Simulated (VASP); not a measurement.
# HgSe (F-43m) in VASP: notebook

Aim: see how the results for HgSe move with the level of theory and the settings. Levels: AM05, HSEsol, RPBE+D3(BJ), B3LYP. Tasks: band structure, density of states.

Program: VASP 6.6.1. These are calculated values, not measurements. Logs are shortened: lines on timing, memory, paths and dates and some standing lists are left out, and cuts for length are marked.

## 1. The structure

Symmetry: F-43m, No. 216, cubic system. Conventional cell: a = 6.078 Å, b = 6.078 Å, c = 6.078 Å, α = 90.00°, β = 90.00°, γ = 90.00°. Hg (site symmetry -43m) has 4 Se at 2.63 Å as nearest neighbours. Se (site symmetry -43m) is surrounded by 4 Hg at 2.63 Å.

## 2. Band structure, AM05

POSCAR

```
HgSe
1.0
    0.0000000000      3.0390000000      3.0390000000
    3.0390000000      0.0000000000      3.0390000000
    3.0390000000      3.0390000000      0.0000000000
Hg Se
1 1
Direct
    0.0000000000      0.0000000000      0.0000000000
    0.7500000000      0.7500000000      0.7500000000
```

INCAR.step1

```
SYSTEM = HgSe
ALGO = Normal
EDIFF = 1E-6
ENCUT = 520
GGA = AM
ISIF = 2
ISMEAR = -1
LASPH = .True.
LCHARG = .True.
LREAL = .False.
LWAVE = .False.
NBANDS = 16
NELM = 80
PREC = Accurate
SIGMA = 0.05
```

KPOINTS.step1

```
k-points
0
Gamma
  8 8 8
  0 0 0
```

INCAR.step2

```
SYSTEM = HgSe
ALGO = Normal
EDIFF = 1E-6
ENCUT = 520
GGA = AM
ICHARG = 11
ISIF = 2
ISMEAR = 0
LASPH = .True.
LCHARG = .False.
LREAL = .False.
LWAVE = .False.
NBANDS = 16
NELM = 80
PREC = Accurate
SIGMA = 0.05
```

KPOINTS.step2

```
path GXWKGLUWLK,UX
10
line-mode
reciprocal
 0.0000000000  0.0000000000  0.0000000000  G
 0.5000000000  0.0000000000  0.5000000000  X

 0.5000000000  0.0000000000  0.5000000000  X
 0.5000000000  0.2500000000  0.7500000000  W

 0.5000000000  0.2500000000  0.7500000000  W
 0.3750000000  0.3750000000  0.7500000000  K

 0.3750000000  0.3750000000  0.7500000000  K
 0.0000000000  0.0000000000  0.0000000000  G

 0.0000000000  0.0000000000  0.0000000000  G
 0.5000000000  0.5000000000  0.5000000000  L

 0.5000000000  0.5000000000  0.5000000000  L
 0.6250000000  0.2500000000  0.6250000000  U

 0.6250000000  0.2500000000  0.6250000000  U
 0.5000000000  0.2500000000  0.7500000000  W

 0.5000000000  0.2500000000  0.7500000000  W
 0.5000000000  0.5000000000  0.5000000000  L

 0.5000000000  0.5000000000  0.5000000000  L
 0.3750000000  0.3750000000  0.7500000000  K

 0.6250000000  0.2500000000  0.6250000000  U
 0.5000000000  0.0000000000  0.5000000000  X
```

Potentials or basis: VASP PAW PBE potentials, release 64 (Hg, Se).

Launch:

```
$ cat potpaw_PBE.64/Hg/POTCAR potpaw_PBE.64/Se/POTCAR > POTCAR
$ cp INCAR.step1 INCAR
$ cp KPOINTS.step1 KPOINTS
$ mpirun -np 1 vasp_std > vasp.out
$ cp INCAR.step2 INCAR
$ cp KPOINTS.step2 KPOINTS
$ mpirun -np 1 vasp_std > vasp.out
```

OUTCAR:

```text
SYSTEM = HgSe
   EDIFF = 1E-6
   ENCUT = 520
   GGA = AM
   ICHARG = 11
   ISIF = 2
   ISMEAR = 0
   LASPH = .True.
   LREAL = .False.
   NELM = 80
   PREC = Accurate

 ion  position               nearest neighbor table
   1  0.000  0.000  0.000-   2 2.63   2 2.63   2 2.63   2 2.63
   2  0.750  0.750  0.750-   1 2.63   1 2.63   1 2.63   1 2.63

  LATTYP: Found a face centered cubic cell.
 ALAT       =     6.0780000000

  Lattice vectors:

 A1 = (   0.0000000000,   3.0390000000,   3.0390000000)
 A2 = (   3.0390000000,   0.0000000000,   3.0390000000)
 A3 = (   3.0390000000,   3.0390000000,   0.0000000000)

Analysis of symmetry for initial positions (statically):
=====================================================================
 Subroutine PRICEL returns:
 Original cell was already a primitive cell.

 Routine SETGRP: Setting up the symmetry group for a
 face centered cubic supercell.

 Subroutine GETGRP returns: Found 24 space group operations
 (whereof 24 operations were pure point group operations)
 out of a pool of 48 trial point group operations.

The static configuration has the point symmetry T_d .

Analysis of symmetry for dynamics (positions and initial velocities):
=====================================================================
 Subroutine PRICEL returns:
 Original cell was already a primitive cell.

 Routine SETGRP: Setting up the symmetry group for a
 face centered cubic supercell.

 Subroutine GETGRP returns: Found 24 space group operations
 (whereof 24 operations were pure point group operations)
 out of a pool of 48 trial point group operations.

The dynamic configuration has the point symmetry T_d .

 Subroutine INISYM returns: Found 24 space group operations
 (whereof 24 operations are pure point group operations),
 and found     1 'primitive' translations

----------------------------------------------------------------------------------------

                                     Primitive cell

  volume of cell :      56.1335

  direct lattice vectors                    reciprocal lattice vectors
     0.000000000  3.039000000  3.039000000    -0.164527805  0.164527805  0.164527805
     3.039000000  0.000000000  3.039000000     0.164527805 -0.164527805  0.164527805
     3.039000000  3.039000000  0.000000000     0.164527805  0.164527805 -0.164527805

  length of vectors
[... 69 lines left out ...]
   ICHARG =     11    charge: 1-file 2-atom 10-const
   ISPIN  =      1    spin polarized calculation?
   LNONCOLLINEAR =      F non collinear calculations
   LSORBIT =      F    spin-orbit coupling
   LASPH  =      T    aspherical Exc in radial PAW
   ENCUT  =  520.0 eV  38.22 Ry    6.18 a.u.   7.99  7.99  7.99*2*pi/ulx,y,z
   NELM   =     80;   NELMIN=  2; NELMDL=  0     # of ELM steps
   EDIFF  = 0.1E-05   stopping-criterion for ELM
   LREAL  =      F    real-space projection
   EDIFFG = 0.1E-04   stopping-criterion for IOM
   NSW    =      0    number of steps for IOM
   IBRION =     -1    ionic relax: 0-MD 1-quasi-New 2-CG
   NFREE  =      0    steps in history (QN), initial steepest desc. (CG)
   ISIF   =      2    stress and relaxation
   ISYM   =      2    0-nonsym 1-usesym 2-fastsym
   POTIM  = 0.5000    time-step for ionic-motion
   TEBEG  =    0.0;   TEEND  =   0.0 temperature during run
   PSTRESS=    0.0 pullay stress
   NELECT =      18.0000    total number of electrons
   NUPDOWN=      -1.0000    fix difference up-down
   EMIN   =  10.00;   EMAX   =-10.00  energy-range for DOS
   EFERMI =   0.00;   METHOD = LEGACY
   ISMEAR =     0;   SIGMA  =   0.05  broadening in eV -4-tet -1-fermi 0-gaus
   EFERMI_NEDOS =   21; number of points for ismear=-14 and -15
   IALGO  =     38    algorithm
   IMIX   =      4    mixing-type and parameters
     AMIX     =   0.40;   BMIX     =  1.00
     AMIX_MAG =   1.60;   BMIX_MAG =  1.00
  volume/ion in A,a.u.               =      28.07       189.40
  Fermi-wavevector in a.u.,A,eV,Ry     =   1.120534  2.117502 17.083421  1.255596
  Thomas-Fermi vector in A             =   2.257181
   LORBIT       =      0    0 simple, 1 ext, 2 COOP (PROOUT), +10 PAW based schemes
   GGA     = AM    functional components
   LHFCALC =     F    Hartree Fock is set to
   AEXX    =    0.0000 exact exchange contribution
   IVDW    =     0    specifies the selected vdW correction
   LEPSILON=     F    determine dielectric tensor
   LRPA    =     F    only Hartree local field effects (RPA)
 non-spin polarized calculation
 Gauss-broadening in eV      SIGMA  =   0.05
  energy-cutoff  :      520.00
  volume of cell :       56.13
 maximum number of plane-waves:      1540
 NGX is ok and might be reduce to    32

 number of electron      18.0000004 magnetization

 Free energy of the ion-electron system (eV)
  ---------------------------------------------------
  ext. energy  EPLUGINS =         0.00000000
  ---------------------------------------------------
  free energy    TOTEN  =        -4.55018410 eV

  energy without entropy =       -4.54762397  energy(sigma->0) =       -4.54890403

 E-fermi :   1.7134     XC(G=0):  -9.0742

 val. band max:        1.6954099639   @ k =   0.0000   0.0000   0.0000
 cond. band min:       1.8934625018   @ k =   0.0556   0.0556   0.0556
 fundamental gap:      0.1980525378
 Fermi energy:         1.7134281571

 k-point     1 :       0.0000    0.0000    0.0000
  band No.  band energies     occupation
      1     -11.7871      2.00000
      2      -5.5045      2.00000
      3      -5.5045      2.00000
      4      -5.5045      2.00000
      5      -4.7519      2.00000
      6      -4.7519      2.00000
[... 433 lines left out ...]
      3      -5.1050      2.00000
      4      -4.8702      2.00000
      5      -4.7633      2.00000
      6      -4.1626      2.00000
[... 8 lines left out ...]
     15      13.7370      0.00000
     16      14.7494      0.00000

 [... further k-points ...]
[... 5 lines left out ...]
  --------------------------------------------------------------------------------------
  -------------------------------------------------------------------------------------
  Total       -0.0795343     -0.0795343     -0.0795343     -0.0000000     -0.0000000      0.0000000
  in kB       -2.2700890     -2.2700890     -2.2700890     -0.0000000     -0.0000000      0.0000000
  external PRESSURE =      -2.2700890 kB  Pullay stress =       0.0000000 kB

 VOLUME and BASIS-vectors are now :
 -----------------------------------------------------------------------------
  energy-cutoff  :      520.00
  volume of cell :       56.13
      direct lattice vectors                 reciprocal lattice vectors
     0.000000000  3.039000000  3.039000000    -0.164527805  0.164527805  0.164527805
     3.039000000  0.000000000  3.039000000     0.164527805 -0.164527805  0.164527805
     3.039000000  3.039000000  0.000000000     0.164527805  0.164527805 -0.164527805

 POSITION                                       TOTAL-FORCE (eV/Angst)
 -----------------------------------------------------------------------------------
      0.00000      0.00000      0.00000         0.000000      0.000000      0.000000
      4.55850      4.55850      4.55850        -0.000000     -0.000000     -0.000000
 -----------------------------------------------------------------------------------
    total drift:                                0.000000      0.000000      0.000000

  FREE ENERGIE OF THE ION-ELECTRON SYSTEM (eV)
  ---------------------------------------------------
  free  energy   TOTEN  =        -4.5501840958 eV

  energy  without entropy=       -4.5476239650  energy(sigma->0) =       -4.54890403
```

OUTCAR.step1:

```text
SYSTEM = HgSe
   EDIFF = 1E-6
   ENCUT = 520
   GGA = AM
   ISIF = 2
   ISMEAR = -1
   LASPH = .True.
[... 677 lines left out ...]
      0.00000      0.00000      0.00000         0.000000      0.000000      0.000000
      4.55850      4.55850      4.55850        -0.000000     -0.000000     -0.000000
 -----------------------------------------------------------------------------------
    total drift:                                0.000000      0.000000      0.000000

  FREE ENERGIE OF THE ION-ELECTRON SYSTEM (eV)
  ---------------------------------------------------
  free  energy   TOTEN  =        -4.2842984787 eV

  energy  without entropy=       -4.2837014903  energy(sigma->0) =       -4.28399998
```

OSZICAR.step1:

```text
N       E                     dE             d eps       ncg     rms          rms(c)
DAV:   1     0.113546433849E+03    0.11355E+03   -0.84665E+03   928   0.101E+03
DAV:   2    -0.444480225964E+00   -0.11399E+03   -0.10663E+03  1056   0.244E+02
DAV:   3    -0.456729494743E+01   -0.41228E+01   -0.41090E+01  1160   0.475E+01
DAV:   4    -0.458459154530E+01   -0.17297E-01   -0.17296E-01  1128   0.309E+00
DAV:   5    -0.458468430263E+01   -0.92757E-04   -0.92757E-04  1168   0.203E-01    0.809E+00
DAV:   6    -0.429973864677E+01    0.28495E+00   -0.46140E-01  1352   0.969E+00    0.624E+00
DAV:   7    -0.428581864853E+01    0.13920E-01   -0.11702E-01  1032   0.246E+00    0.263E+00
DAV:   8    -0.428439624370E+01    0.14224E-02   -0.15351E-02  1096   0.150E+00    0.198E-01
DAV:   9    -0.428426175173E+01    0.13449E-03   -0.14585E-03  1128   0.540E-01    0.722E-02
DAV:  10    -0.428427766058E+01   -0.15909E-04   -0.12933E-04  1120   0.136E-01    0.291E-02
DAV:  11    -0.428430023530E+01   -0.22575E-04   -0.65310E-05  1048   0.768E-02    0.183E-02
DAV:  12    -0.428429845514E+01    0.17802E-05   -0.59825E-06  1104   0.329E-02    0.886E-03
DAV:  13    -0.428429847869E+01   -0.23551E-07   -0.16127E-06  1048   0.110E-02
   1 F= -.42842985E+01 E0= -.42840000E+01  d E =-.596988E-03
```

Run time: 47 s. Hardware: 1 thread of Intel Xeon Platinum 8259CL at 2.50GHz (Skylake/Cascade Lake), shared host; peak memory 0.24 GiB.

Results:

```yaml
Band_gap_along_the_path: none (metal or under the smearing width)
```

Levels at the corners of the path, in eV from the Fermi level:
```
point  band 6  band 7  band 8  band 9  band 10  band 11  band 12  band 13
    Γ   -6.50   -1.01   -0.06   -0.06    -0.06     5.40     5.40     5.40
    X   -6.13   -5.19   -2.38   -2.38     2.72     2.95     8.48     9.79
    X   -6.13   -5.19   -2.38   -2.38     2.72     2.95     8.48     9.79
    W   -5.88   -5.41   -2.82   -2.49     3.55     5.11     6.03     7.45
    W   -5.88   -5.41   -2.82   -2.49     3.55     5.11     6.03     7.45
    K   -5.97   -5.36   -2.96   -1.95     2.87     4.45     7.96     8.18
    K   -5.97   -5.36   -2.96   -1.95     2.87     4.45     7.96     8.18
    Γ   -6.50   -1.01   -0.06   -0.06    -0.06     5.40     5.40     5.40
    Γ   -6.50   -1.01   -0.06   -0.06    -0.06     5.40     5.40     5.40
    L   -6.18   -5.61   -1.04   -1.04     1.04     6.18     6.18     7.00
    L   -6.18   -5.61   -1.04   -1.04     1.04     6.18     6.18     7.00
    U   -5.97   -5.36   -2.96   -1.95     2.87     4.45     7.96     8.18
    U   -5.97   -5.36   -2.96   -1.95     2.87     4.45     7.96     8.18
    W   -5.88   -5.41   -2.82   -2.49     3.55     5.11     6.03     7.45
    W   -5.88   -5.41   -2.82   -2.49     3.55     5.11     6.03     7.45
    L   -6.18   -5.61   -1.04   -1.04     1.04     6.18     6.18     7.00
    L   -6.18   -5.61   -1.04   -1.04     1.04     6.18     6.18     7.00
    K   -5.97   -5.36   -2.96   -1.95     2.87     4.45     7.96     8.18
    U   -5.97   -5.36   -2.96   -1.95     2.87     4.45     7.96     8.18
    X   -6.13   -5.19   -2.38   -2.38     2.72     2.95     8.48     9.79
```

Caveat: the log is that of the step along the path at fixed density, whose energy, stress, charges and moments have no meaning; the PAW data sets were made with another functional, which shifts forces and pressure a little; spin-orbit coupling is left out, which moves the levels of the heavy elements.

## 3. Band structure, HSEsol

POSCAR is that of step 2.

INCAR.step1

```
SYSTEM = HgSe
PREC = Accurate ; ENCUT = 520
EDIFF = 1E-5 ; ISMEAR = -1
SIGMA = 0.05 ; LREAL = .FALSE.
LASPH = .TRUE. ; NELM = 80
ALGO = Normal ; ISIF = 2
LWAVE = .TRUE. ; LCHARG = .FALSE.
NBANDS = 16 ; GGA = PE
```

INCAR.step2

```
SYSTEM = HgSe
PREC = Accurate ; ENCUT = 520
EDIFF = 1E-6 ; ISMEAR = -1
SIGMA = 0.05 ; LREAL = .FALSE.
LASPH = .TRUE. ; NELM = 80
ALGO = Normal ; ISIF = 2
LWAVE = .FALSE. ; LCHARG = .FALSE.
GGA = PS ; LHFCALC = .TRUE.
HFSCREEN = 0.2 ; PRECFOCK = Fast
NBANDS = 16 ; ISTART = 1
```

KPOINTS

```
Automatic mesh
0
G
  4 4 4
  0 0 0
```

KPOINTS_OPT

```
path GXWKGLUWLK,UX
8
line-mode
reciprocal
 0.0000000000  0.0000000000  0.0000000000  G
 0.5000000000  0.0000000000  0.5000000000  X

 0.5000000000  0.0000000000  0.5000000000  X
 0.5000000000  0.2500000000  0.7500000000  W

 0.5000000000  0.2500000000  0.7500000000  W
 0.3750000000  0.3750000000  0.7500000000  K

 0.3750000000  0.3750000000  0.7500000000  K
 0.0000000000  0.0000000000  0.0000000000  G

 0.0000000000  0.0000000000  0.0000000000  G
 0.5000000000  0.5000000000  0.5000000000  L

 0.5000000000  0.5000000000  0.5000000000  L
 0.6250000000  0.2500000000  0.6250000000  U

 0.6250000000  0.2500000000  0.6250000000  U
 0.5000000000  0.2500000000  0.7500000000  W

 0.5000000000  0.2500000000  0.7500000000  W
 0.5000000000  0.5000000000  0.5000000000  L

 0.5000000000  0.5000000000  0.5000000000  L
 0.3750000000  0.3750000000  0.7500000000  K

 0.6250000000  0.2500000000  0.6250000000  U
 0.5000000000  0.0000000000  0.5000000000  X
```

Potentials or basis: VASP PAW PBE potentials, release 64 (Hg, Se).

Launch:

```
$ cat potpaw_PBE.64/Hg/POTCAR potpaw_PBE.64/Se/POTCAR > POTCAR
$ cp INCAR.step1 INCAR
$ mpirun -np 1 vasp_std > vasp.out
$ cp INCAR.step2 INCAR
$ mpirun -np 1 vasp_std > vasp.out
```

Run time: 12 min. Hardware: 1 thread of Intel Xeon 6975P-C (Granite Rapids), shared host; peak memory 0.3 GiB.

The run converged. Its results:

```yaml
Free_energy: -5.7564 eV
Pressure: 1.2 GPa
Band_gap_along_the_path: none (metal or under the smearing width)
```

Levels at the corners of the path, in eV from the Fermi level:
```tsv
point	band 7	band 8	band 9	band 10	band 11	band 12
Γ	-0.33	-0.03	-0.03	-0.03	6.32	6.32
X	-5.60	-2.57	-2.57	3.58	3.58	9.44
X	-5.60	-2.57	-2.57	3.58	3.58	9.44
W	-5.76	-3.02	-2.74	4.63	5.84	6.99
W	-5.76	-3.02	-2.74	4.63	5.84	6.99
K	-5.72	-3.22	-2.11	3.73	5.30	8.79
K	-5.72	-3.22	-2.11	3.73	5.30	8.79
Γ	-0.33	-0.03	-0.03	-0.03	6.32	6.32
Γ	-0.33	-0.03	-0.03	-0.03	6.32	6.32
L	-6.00	-1.12	-1.12	1.85	7.11	7.11
L	-6.00	-1.12	-1.12	1.85	7.11	7.11
U	-5.72	-3.22	-2.11	3.73	5.30	8.79
U	-5.72	-3.22	-2.11	3.73	5.30	8.79
W	-5.76	-3.02	-2.74	4.63	5.84	6.99
W	-5.76	-3.02	-2.74	4.63	5.84	6.99
L	-6.00	-1.12	-1.12	1.85	7.11	7.11
L	-6.00	-1.12	-1.12	1.85	7.11	7.11
K	-5.72	-3.22	-2.11	3.73	5.30	8.79
U	-5.72	-3.22	-2.11	3.73	5.30	8.79
X	-5.60	-2.57	-2.57	3.58	3.58	9.44
```

Caveat: the k mesh is coarse (spacing up to 0.45 Å⁻¹), so the values aren't converged, least of all with exact exchange; the PAW data sets were made with another functional, which shifts forces and pressure a little; spin-orbit coupling is left out, which moves the levels of the heavy elements.

## 4. Density of states, RPBE+D3(BJ), spin-orbit coupling, no magnetisation (atoms moved at random, drawn with an rms of 0.15 Å)

run.py

```python
from ase.calculators.vasp import Vasp
from ase.dft.dos import DOS
from ase.io import read

atoms = read('POSCAR')
calc = Vasp(
    directory='calc',
    xc='rpbe',
    pp='PBE',
    setups='recommended',
    prec='Low',
    encut=520,
    ediff=1e-07,
    ismear=-1,
    sigma=0.05,
    lreal=False,
    lasph=True,
    nelm=60,
    algo='Fast',
    isif=2,
    lwave=False,
    lcharg=False,
    lorbit=11,
    lsorbit=True,
    gga_compat=False,
    ivdw=12,
    kpts=[6, 6, 6],
    gamma=True,
    nbands=30,
    nelect=17.0,
)
atoms.calc = calc

print('energy (eV):', atoms.get_potential_energy())
print('free energy (eV):', atoms.get_potential_energy(force_consistent=True))
print('forces (eV/A):')
print(atoms.get_forces())
print('stress (eV/A^3, Voigt):', atoms.get_stress())
print('Fermi level (eV):', calc.get_fermi_level())
dos = DOS(calc, width=0.2, window=(-10, 10), npts=201)
print('E - E_F (eV), DOS (1/eV)')
for e, g in zip(dos.get_energies(), dos.get_dos()):
    print(f'{e:8.3f} {g:10.4f}')
```

POSCAR

```
HgSe
1.0
    0.0000000000      3.0390000000      3.0390000000
    3.0390000000      0.0000000000      3.0390000000
    3.0390000000      3.0390000000      0.0000000000
Hg Se
1 1
Direct
   -0.0079200000      0.0064390000      0.0139760000
    0.7870880000      0.7425650000      0.7283780000
```

Launch:

```
$ python run.py
```

Wall time 3.2 min (1 thread of Intel Xeon 6975P-C (Granite Rapids), shared host); peak memory 0.53 GiB.

These settings aren't checked as converged (typed here: PREC = Low; NELECT = 17.000000): the numbers below hold their error.

Results:

```yaml
Free_energy: -7.2037 eV
Largest_force: 0.714 eV/Å
Valence_electrons_inside_the_program's_atomic_spheres: Hg 10.30; Se 3.56
Dispersion_energy_per_atom: -1.376 eV
```

Caveat: the cell is charged against a uniform background, so pressure and absolute levels hang on convention; the PAW data sets were made with another functional, which shifts forces and pressure a little.

[end of part 1 of 2]
